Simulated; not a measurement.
**Germanium, diamond under r²SCAN: testing the Gaussian smearing**

How small must the Gaussian smearing width be for energy and pressure to settle? The geometry was relaxed under r²SCAN beforehand and stays fixed; 7 values are run, from 0.01 to 1.0 eV. Wanted are the values from which on the energy stays within 10 and 1 meV/atom, and the pressure within 0.5 GPa, of the narrowest run. Within the series other settings stay, but some runs also write fields, which adds to their time. Spin polarisation is left out.

Program: an electronic-structure code. Level of theory: DFT r²SCAN, plane waves with PAW, scalar-relativistic. These are calculated values, not measurements.

1 further run of the same task is left out (set aside as unsound or not needed).

**Experimental background.**

The values are for bulk germanium in the cubic diamond structure (Fd-3m); all but the Raman line are taken from reference works and serve as general guides rather than fine tests. The room-temperature lattice constant is 0.5658 nm [5] and the density at 298 K is 5.3234 g/cm³ [6]; the two agree to within 0.1%. At room temperature the linear thermal expansion coefficient is 5.8 × 10⁻⁶ /K and the specific heat is 0.31 J/(g K) [7]. The room-temperature elastic constants are C11 = 1.289, C12 = 0.483 and C44 = 0.671, in units of 10¹² dyn/cm² [3]. Coherent inelastic neutron scattering at room temperature puts the zone-centre optical phonon at 9.02 ± 0.02 THz [1]. Micro-Raman scattering with 488 nm excitation gives 301 cm⁻¹ for the same mode in a bulk reference sample [8], which agrees within the neutron uncertainty. At X the neutron frequencies are 2.38 ± 0.02 THz (TA), 7.14 ± 0.02 THz (the degenerate LA/LO mode) and 8.17 ± 0.03 THz (TO) [1]. At L they are 1.87 ± 0.02 THz (TA), 6.63 ± 0.04 THz (LA), 7.27 ± 0.02 THz (the optical mode of L1 symmetry) and 8.55 ± 0.03 THz (TO) [1].

The fundamental gap is indirect, from Γ8 to L6, and magnetotransmission at 1.5 K gives 0.744 ± 0.001 eV [4]. The 1S indirect exciton, measured at 2.1 and 5.1 K, lies at 0.74046 ± 0.00003 eV [4], lower by the exciton binding energy of roughly 4 meV, so it is not itself the band gap. The direct gap at Γ, from magnetoabsorption, is 0.898 ± 0.001 eV at 1.5 K and 0.805 ± 0.001 eV at 293 K [4], a fall of 0.093 eV on warming. Electroreflectance at 10 K gives a valence-band spin-orbit splitting of 0.297 eV [4]. A static calculation without spin-orbit coupling misses the rise of the valence-band top by a third of this splitting, about 0.1 eV, as well as the zero-point lowering of the gaps, and both omissions make its gaps larger. The pressure coefficients are 5 × 10⁻⁶ eV cm²/kgf for the indirect gap and 12 × 10⁻⁶ eV cm²/kgf for the direct gap [9], or about 0.05 and 0.12 eV/GPa. The static dielectric constant at room temperature is 16.0 [7].

Cyclotron and magnetophonon resonance over 30–100 K give electron masses at the L minimum of 0.0807 ± 0.0008 m0 (transverse) and 1.57 ± 0.03 m0 (longitudinal) [2]. At 30 K the electron mass at Γ is 0.0380 ± 0.0005 m0 from piezomagnetoreflectance, and the split-off hole mass is 0.095 ± 0.007 m0 from piezomagnetoabsorption [2]. Cyclotron resonance at 4 K, with the field along [100], [110] and [111] in turn, gives heavy-hole masses of 0.284 ± 0.001, 0.352 ± 0.004 and 0.376 ± 0.001 m0, and light-hole masses of 0.0438 ± 0.0003, 0.0430 ± 0.0003 and 0.0426 ± 0.0002 m0 [2]. These hole masses describe orbits around the field direction, not the band curvature along it.

Sources

[1] a printed reference work, on heat capacities and phonon frequencies of group IV semiconductors
[2] a printed reference work, on effective masses and transport in group IV semiconductors
[3] a printed reference work, on silicon and semiconductor properties for mechanical sensors
[4] a printed reference work, on band gaps and excitons of Group IV semiconductors
[5] a printed reference work, on introduction to compound semiconductors and their properties
[6] a printed reference work, on unit conversions and silicon and germanium properties
[7] a printed reference work, on semiconductor property tables for germanium, silicon, gallium arsenide
[8] "Defect-free high Sn-content GeSn on insulator grown by rapid melting growth" (2016, doi:10.1038/srep38386)
[9] a printed reference work, on pressure dependence of semiconductor energy gaps

This is context; the session makes no direct comparison.

## Step 1: The structure to begin with

It takes space group Fd-3m (No. 227, cubic). Conventional cell: a = 5.672 Å, b = 5.672 Å, c = 5.672 Å, α = 90.00°, β = 90.00°, γ = 90.00°. Ge (site symmetry -43m) is surrounded by 4 Ge at 2.46 Å.

As a file:

```
Ge
1.0
     0.00000    2.83601    2.83601
     2.83601    0.00000    2.83601
     2.83601    2.83601    0.00000
Ge
2
Direct
  0.50000 0.50000 0.50000
  0.75000 0.75000 0.75000
```

## Step 2: Width 0.01 eV

The run at 0.01 eV.

Input file input.yaml:

```yaml
crystal:
  lattice:
    - [0.0, 2.8360149687, 2.8360149687]
    - [2.8360149687, 0.0, 2.8360149687]
    - [2.8360149687, 2.8360149687, 0.0]
  atoms:
    - { symbol: Ge, position: [0.5, 0.5, 0.5] }
    - { symbol: Ge, position: [0.75, 0.75, 0.75] }
hamiltonian:
  xc: r2scan
  pseudopotentials:
    kind: paw
    paw:
      Ge: "pseudopotentials/Ge.paw"
basis:
  ecutwfc: 500
  fft_grid_basis: typed
kpoints:
  mp_grid: { grid: [10, 10, 10], shift: [0, 0, 0] }
magnetization:
  spin_polarized: false
scf:
  occupations: { method: gaussian, width: 0.01 }
  lower_state_search: "off"
output:
  stress: true
  write_density: true
  write_potential: true
  elf: true
  volumetric_format: npy
```

On the command line:

```console
$ dft run input.yaml --threads 2 --pin off --max-ram 5120MiB --backend cpu --events-out ev --progress --plain --runs-dir out
```

The log of the run:

```text
Warning: RAYON_NUM_THREADS=2 ignored (pool sized by the plan → 2); use --threads N
Engine: dft, x86_64-unknown-linux-gnu
Pseudopotentials: kind: paw
Pseudopotential: Ge, paw, valence charge 14, recommended cutoff 500 eV (meta_gga), <dir>
Functional definition: r2SCAN
  parameter k0 = 0.174
  parameter k1 = 0.065
  parameter a1 = 4.9479
  exchange = r2scan_x(k0 = k0, k1 = k1, a1 = a1)
  correlation = r2scan_c
Crystal: 2 atoms, lattice volume = 45.620 Å³
Basis set: ecut = 500 eV, 1139 PW (Γ), exchange–correlation on 120×120×120 points (64 copies of the dense FFT grid, shifted against one another)
Bands: 18, of which v1, the nominal top of the filled ones, is band 14 counted from 1 (13 counted from 0)
Symmetry: 48 space group operations
Space group: Fd-3m (ITA 227), of the structure as read, at distance tolerance 3.6e-5 Å
k-points: 47 of 1000
Non-local potential: Ge, projectors of the file, l = 0: 2, l = 1: 2, l = 2: 3, l = 3: 1
PAW form: soft (Blöchl's): semilocal exchange-correlation on the pseudo side does not see the compensation charge
PAW frozen core: Ge, regenerated for the run's functional (the file was generated under x = pbe(κ = 0.804, μ = 0.2195149727645171), c = pbe(β = 0.06672455060314922))
PAW one-centre angular grid: Ge, 590 points (default); XC on 160 Gauss nodes
Initial density: superposition of atomic densities (neutral atoms: chi_scale 0, normalization atom), corrected by the library's trained network
Initial wavefunctions: pseudopotential atomic-orbital guess
Functional: x = r2scan, c = r2scan; τ floored in thin density (d = 2e-4 eV/Å³)
SCF iter   1: F=-8605.801387 eV  HF=-8605.802255 eV  |F-HF|=8.69e-4  |Δ(HF+E_count)|=         —  Δρ=6.32e-3  dr2=5.69e-3  dr2_τ=4.41e-3  ethr=1.77e-3  ⟨swp⟩=6.0  Hψ=4153  notcnv=0
preconditioner: auto → none  [insulator: Δε(μ)=0.319 eV  Ē_g=24.405 eV  σ=0.010 eV  W_gap=1.00  n_scr=14 (ndim 8)  ℏωp=29.1 eV  f_vac=0.081  D(μ)=0.00/eV (n_scr^D=0)  ε∞_Penn≈2.4]
SCF iter   2: F=-8605.811467 eV  HF=-8605.811622 eV  |F-HF|=1.55e-4  |Δ(HF+E_count)|=   9.37e-3  Δρ=1.40e-3  dr2=4.69e-4  dr2_τ=2.26e-5  ethr=2.03e-5  ⟨swp⟩=3.0  Hψ=2393  notcnv=0
SCF iter   3: F=-8605.811689 eV  HF=-8605.811643 eV  |F-HF|=4.67e-5  |Δ(HF+E_count)|=   2.04e-5  Δρ=9.86e-4  dr2=1.35e-4  dr2_τ=1.70e-6  ethr=1.68e-6  ⟨swp⟩=2.0  Hψ=1869  notcnv=0
SCF iter   4: F=-8605.811694 eV  HF=-8605.811695 eV  |F-HF|=2.68e-7  |Δ(HF+E_count)|=   5.21e-5  Δρ=3.61e-5  dr2=3.56e-7  dr2_τ=1.98e-8  ethr=4.82e-7  ⟨swp⟩=2.5  Hψ=1249  notcnv=0
SCF iter   5: F=-8605.811696 eV  HF=-8605.811696 eV  |F-HF|=8.95e-9  |Δ(HF+E_count)|=   1.19e-6  Δρ=9.12e-6  dr2=2.16e-8  dr2_τ=1.80e-10  ethr=1.27e-9  ⟨swp⟩=2.0  Hψ=1504  notcnv=0
SCF iter   6: F=-8605.811696 eV  HF=-8605.811696 eV  |F-HF|=1.06e-9  |Δ(HF+E_count)|=   9.64e-9  Δρ=2.92e-6  dr2=2.34e-9  dr2_τ=4.16e-11  ethr=7.71e-11  ⟨swp⟩=4.9  Hψ=4587  notcnv=0
SCF 1 converged in 6 iterations: F = -8605.811696 eV  dr2 = 2.34e-9
SCF converged after 6 iterations
Free energy (F): -8605.811696 eV
Harris-Foulkes:  -8605.811696 eV  (|F-HF|=1.06e-9)
Internal energy: -8605.811696 eV  (E = F + TS)
E sigma→0 (E₀):  -8605.811696 eV
Fermi energy:    8.463515 eV
--- Per-component energies (eV) ---
  E_band       = -320.120608
  E_kinetic    = 222.000459
  E_local      = -4954.891666  (includes V_loc(G=0)·N_el)
  E_nonlocal   = 839.980197
  E_hartree    = 2176.125133
  E_xc         = -138.206016
  E_vxc        = -135.818848  (∫ρ·V_xc dr)
  E_paw        = -4068.245585  (= ΣΔE_a)
  E_vpaw       = -651.271117  (= ΣTr[D̂ρ^β])
  E_aug_tail   = 0.000038  (compensation charges beyond the density's cutoff)
  E_vtau       = 7.628603  (kinetic-family band-sum trace: ∫τ·v_τ [+ j·A + Jᵃ·Aᵃ] dr)
  E_ewald      = -2680.402723
  E_core_change = -2.171532  (= ΣΔE_core)
  E_smearing   = -0.000000  (= −TS)
  E_closure    = 0.000000  (closes the sum)
  Σ components = -8605.811696   (vs F -8605.811696, Δ=0.00e0)
--- Stress (GPa, compression-positive) ---
        0.095781       0.000000       0.000000
       -0.000000       0.095781      -0.000000
       -0.000000       0.000000       0.095781
  P = ⅓ Tr σ = 0.0958 GPa (0.958 kbar)
--- Band table (eV; the first three rows and the last of 47) ---
  k-point 0: bands = ["-17.1276", "-17.1276", "-17.1276", "-17.0887", "-17.0887", "-16.8726", "-16.8726", "-16.8726", "-16.8544", "-16.8544", "-4.9621", "8.2783", "8.2783", "8.2783", "8.6484", "11.0015", "11.0015", "11.0015"]
  k-point 1: bands = ["-17.1335", "-17.1335", "-17.1259", "-17.0805", "-17.0805", "-16.8804", "-16.8804", "-16.8746", "-16.8479", "-16.8479", "-4.8348", "6.4554", "8.0393", "8.0393", "9.5564", "11.3224", "11.3224", "11.6634"]
  k-point 2: bands = ["-17.1426", "-17.1426", "-17.1215", "-17.0657", "-17.0657", "-16.8918", "-16.8918", "-16.8798", "-16.8393", "-16.8393", "-4.4601", "4.4179", "7.5785", "7.5785", "9.3862", "11.9154", "11.9154", "13.3934"]
  k-point 46: bands = ["-17.1755", "-17.1755", "-17.0355", "-17.0355", "-16.9751", "-16.9751", "-16.9410", "-16.9410", "-16.8035", "-16.8035", "-0.8123", "-0.8123", "4.3265", "4.3265", "11.9622", "11.9622", "14.4143", "14.4143"]
```

Wall time 2.6 s (2 threads of Intel Xeon 6975P-C (Granite Rapids), shared host); peak memory 0.52 GiB.

## Step 3: Width 0.03 eV

The run at 0.03 eV.

Changes to input.yaml since step 2:

```diff
@@ -22,3 +22,3 @@
 scf:
-  occupations: { method: gaussian, width: 0.01 }
+  occupations: { method: gaussian, width: 0.03 }
   lower_state_search: "off"
@@ -26,5 +26 @@
   stress: true
-  write_density: true
-  write_potential: true
-  elf: true
-  volumetric_format: npy
```

On the command line:

```console
$ dft run input.yaml --threads 2 --pin off --max-ram 5120MiB --backend cpu --events-out ev --progress --plain --runs-dir out
```

The log of the run:

```text
Warning: RAYON_NUM_THREADS=2 ignored (pool sized by the plan → 2); use --threads N
[... 9 set-up lines as earlier in the session ...]
Crystal: 2 atoms, lattice volume = 45.620 Å³
Basis set: ecut = 500 eV, 1139 PW (Γ), exchange–correlation on 120×120×120 points (64 copies of the dense FFT grid, shifted against one another)
Bands: 18, of which v1, the nominal top of the filled ones, is band 14 counted from 1 (13 counted from 0)
[... 2 set-up lines as earlier in the session ...]
k-points: 47 of 1000
[... 7 set-up lines as earlier in the session ...]
SCF iter   1: F=-8605.801611 eV  HF=-8605.802441 eV  |F-HF|=8.30e-4  |Δ(HF+E_count)|=         —  Δρ=6.33e-3  dr2=5.72e-3  dr2_τ=4.42e-3  ethr=1.77e-3  ⟨swp⟩=6.0  Hψ=4168  notcnv=0
preconditioner: auto → none  [insulator: Δε(μ)=0.319 eV  Ē_g=24.405 eV  σ=0.030 eV  W_gap=1.00  n_scr=14 (ndim 8)  ℏωp=29.1 eV  f_vac=0.081  D(μ)=0.00/eV (n_scr^D=0)  ε∞_Penn≈2.4]
SCF iter   2: F=-8605.811466 eV  HF=-8605.811632 eV  |F-HF|=1.66e-4  |Δ(HF+E_count)|=   9.19e-3  Δρ=1.38e-3  dr2=4.65e-4  dr2_τ=2.17e-5  ethr=2.04e-5  ⟨swp⟩=2.0  Hψ=2256  notcnv=0
SCF iter   3: F=-8605.811689 eV  HF=-8605.811645 eV  |F-HF|=4.40e-5  |Δ(HF+E_count)|=   1.34e-5  Δρ=9.73e-4  dr2=1.31e-4  dr2_τ=1.71e-6  ethr=1.66e-6  ⟨swp⟩=2.0  Hψ=1598  notcnv=0
SCF iter   4: F=-8605.811695 eV  HF=-8605.811696 eV  |F-HF|=4.80e-7  |Δ(HF+E_count)|=   5.05e-5  Δρ=3.43e-5  dr2=3.01e-7  dr2_τ=1.65e-8  ethr=4.66e-7  ⟨swp⟩=2.1  Hψ=1170  notcnv=0
SCF iter   5: F=-8605.811696 eV  HF=-8605.811696 eV  |F-HF|=8.36e-9  |Δ(HF+E_count)|=   1.34e-7  Δρ=5.41e-6  dr2=5.24e-9  dr2_τ=1.91e-10  ethr=1.08e-9  ⟨swp⟩=2.0  Hψ=1504  notcnv=0
SCF iter   6: F=-8605.811696 eV  HF=-8605.811696 eV  |F-HF|=2.20e-10  |Δ(HF+E_count)|=   9.14e-9  Δρ=6.84e-7  dr2=1.02e-10  dr2_τ=1.54e-11  ethr=1.87e-11  ⟨swp⟩=1.1  Hψ=2541  notcnv=0
SCF 1 converged in 6 iterations: F = -8605.811696 eV  dr2 = 1.02e-10
SCF converged after 6 iterations
Free energy (F): -8605.811696 eV
Harris-Foulkes:  -8605.811696 eV  (|F-HF|=2.20e-10)
Internal energy: -8605.811696 eV  (E = F + TS)
E sigma→0 (E₀):  -8605.811696 eV
Fermi energy:    8.464695 eV
--- Per-component energies (eV) ---
  E_band       = -320.121183
  E_kinetic    = 222.000344
  E_local      = -4954.892297  (includes V_loc(G=0)·N_el)
  E_nonlocal   = 839.980106
  E_hartree    = 2176.125687
  E_xc         = -138.205983
  E_vxc        = -135.818793  (∫ρ·V_xc dr)
  E_paw        = -4068.245336  (= ΣΔE_a)
  E_vpaw       = -651.271339  (= ΣTr[D̂ρ^β])
  E_aug_tail   = 0.000038  (compensation charges beyond the density's cutoff)
  E_vtau       = 7.628596  (kinetic-family band-sum trace: ∫τ·v_τ [+ j·A + Jᵃ·Aᵃ] dr)
  E_ewald      = -2680.402723
  E_core_change = -2.171532  (= ΣΔE_core)
  E_smearing   = -0.000000  (= −TS)
  E_closure    = 0.000000  (closes the sum)
  Σ components = -8605.811696   (vs F -8605.811696, Δ=0.00e0)
--- Stress (GPa, compression-positive) ---
        0.095726      -0.000000       0.000000
       -0.000000       0.095726       0.000000
        0.000000      -0.000000       0.095726
  P = ⅓ Tr σ = 0.0957 GPa (0.957 kbar)
```

It took 1.8 s on 2 threads of Intel Xeon 6975P-C (Granite Rapids), shared host; peak memory 0.51 GiB.

## Step 4: Width 0.1 eV

The run at 0.1 eV.

Changes to input.yaml since step 3:

```diff
@@ -22,3 +22,3 @@
 scf:
-  occupations: { method: gaussian, width: 0.03 }
+  occupations: { method: gaussian, width: 0.1 }
   lower_state_search: "off"
@@ -26 +26,5 @@
   stress: true
+  write_density: true
+  write_potential: true
+  elf: true
+  volumetric_format: npy
```

On the command line:

```console
$ dft run input.yaml --threads 2 --pin off --max-ram 5120MiB --backend cpu --events-out ev --progress --plain --runs-dir out
```

The log of the run:

```text
Warning: RAYON_NUM_THREADS=2 ignored (pool sized by the plan → 2); use --threads N
[... 9 set-up lines as earlier in the session ...]
Crystal: 2 atoms, lattice volume = 45.620 Å³
Basis set: ecut = 500 eV, 1139 PW (Γ), exchange–correlation on 120×120×120 points (64 copies of the dense FFT grid, shifted against one another)
Bands: 18, of which v1, the nominal top of the filled ones, is band 14 counted from 1 (13 counted from 0)
[... 2 set-up lines as earlier in the session ...]
k-points: 47 of 1000
[... 7 set-up lines as earlier in the session ...]
SCF iter   1: F=-8605.801757 eV  HF=-8605.802561 eV  |F-HF|=8.04e-4  |Δ(HF+E_count)|=         —  Δρ=6.34e-3  dr2=5.73e-3  dr2_τ=4.42e-3  ethr=1.77e-3  ⟨swp⟩=5.9  Hψ=4178  notcnv=0
preconditioner: auto → none  [insulator: Δε(μ)=0.319 eV  Ē_g=24.405 eV  σ=0.100 eV  W_gap=0.97  n_scr=14 (ndim 8)  ℏωp=29.1 eV  f_vac=0.081  D(μ)=0.00/eV (n_scr^D=0)  ε∞_Penn≈2.4]
SCF iter   2: F=-8605.811466 eV  HF=-8605.811638 eV  |F-HF|=1.72e-4  |Δ(HF+E_count)|=   9.08e-3  Δρ=1.37e-3  dr2=4.62e-4  dr2_τ=2.12e-5  ethr=2.05e-5  ⟨swp⟩=2.0  Hψ=2256  notcnv=0
SCF iter   3: F=-8605.811691 eV  HF=-8605.811648 eV  |F-HF|=4.26e-5  |Δ(HF+E_count)|=   9.64e-6  Δρ=9.65e-4  dr2=1.28e-4  dr2_τ=1.72e-6  ethr=1.65e-6  ⟨swp⟩=2.0  Hψ=1599  notcnv=0
SCF iter   4: F=-8605.811697 eV  HF=-8605.811697 eV  |F-HF|=5.24e-7  |Δ(HF+E_count)|=   4.94e-5  Δρ=3.54e-5  dr2=3.09e-7  dr2_τ=1.60e-8  ethr=4.58e-7  ⟨swp⟩=2.1  Hψ=1174  notcnv=0
SCF iter   5: F=-8605.811696 eV  HF=-8605.811696 eV  |F-HF|=7.30e-9  |Δ(HF+E_count)|=   8.84e-7  Δρ=4.81e-6  dr2=3.56e-9  dr2_τ=2.03e-10  ethr=1.10e-9  ⟨swp⟩=2.0  Hψ=1505  notcnv=0
SCF iter   6: F=-8605.811696 eV  HF=-8605.811696 eV  |F-HF|=7.46e-11  |Δ(HF+E_count)|=   8.52e-9  Δρ=6.14e-7  dr2=6.94e-11  dr2_τ=1.23e-11  ethr=1.27e-11  ⟨swp⟩=5.0  Hψ=4640  notcnv=0
SCF 1 converged in 6 iterations: F = -8605.811696 eV  dr2 = 6.94e-11
SCF converged after 6 iterations
Free energy (F): -8605.811696 eV
Harris-Foulkes:  -8605.811696 eV  (|F-HF|=7.46e-11)
Internal energy: -8605.811690 eV  (E = F + TS)
E sigma→0 (E₀):  -8605.811693 eV
Entropy (-TS):   -0.000007 eV (-0.003 meV/atom)
Fermi energy:    8.474747 eV
--- Per-component energies (eV) ---
  E_band       = -320.121250
  E_kinetic    = 222.000385
  E_local      = -4954.892492  (includes V_loc(G=0)·N_el)
  E_nonlocal   = 839.979841
  E_hartree    = 2176.125787
  E_xc         = -138.206054
  E_vxc        = -135.818903  (∫ρ·V_xc dr)
  E_paw        = -4068.244940  (= ΣΔE_a)
  E_vpaw       = -651.270766  (= ΣTr[D̂ρ^β])
  E_aug_tail   = 0.000038  (compensation charges beyond the density's cutoff)
  E_vtau       = 7.628615  (kinetic-family band-sum trace: ∫τ·v_τ [+ j·A + Jᵃ·Aᵃ] dr)
  E_ewald      = -2680.402723
  E_core_change = -2.171532  (= ΣΔE_core)
  E_smearing   = -0.000007  (= −TS)
  E_closure    = 0.000000  (closes the sum)
  Σ components = -8605.811696   (vs F -8605.811696, Δ=0.00e0)
--- Stress (GPa, compression-positive) ---
        0.096217       0.000000       0.000000
        0.000000       0.096217       0.000000
        0.000000       0.000000       0.096217
  P = ⅓ Tr σ = 0.0962 GPa (0.962 kbar)
--- Band table (eV; the first three rows and the last of 47) ---
  k-point 0: bands = ["-17.1276", "-17.1276", "-17.1276", "-17.0887", "-17.0887", "-16.8727", "-16.8727", "-16.8727", "-16.8544", "-16.8544", "-4.9620", "8.2783", "8.2783", "8.2783", "8.6484", "11.0015", "11.0015", "11.0015"]
  k-point 1: bands = ["-17.1335", "-17.1335", "-17.1260", "-17.0806", "-17.0806", "-16.8804", "-16.8804", "-16.8747", "-16.8480", "-16.8480", "-4.8347", "6.4554", "8.0394", "8.0394", "9.5564", "11.3224", "11.3224", "11.6634"]
  k-point 2: bands = ["-17.1427", "-17.1427", "-17.1215", "-17.0658", "-17.0658", "-16.8919", "-16.8919", "-16.8799", "-16.8393", "-16.8393", "-4.4600", "4.4179", "7.5785", "7.5785", "9.3862", "11.9154", "11.9154", "13.3934"]
  k-point 46: bands = ["-17.1755", "-17.1755", "-17.0355", "-17.0355", "-16.9751", "-16.9751", "-16.9410", "-16.9410", "-16.8035", "-16.8035", "-0.8123", "-0.8123", "4.3265", "4.3265", "11.9622", "11.9622", "14.4143", "14.4143"]
```

Run time: 2 s. Hardware: 2 threads of Intel Xeon 6975P-C (Granite Rapids), shared host; peak memory 0.52 GiB.

(Part 1 of 2 ends here.)
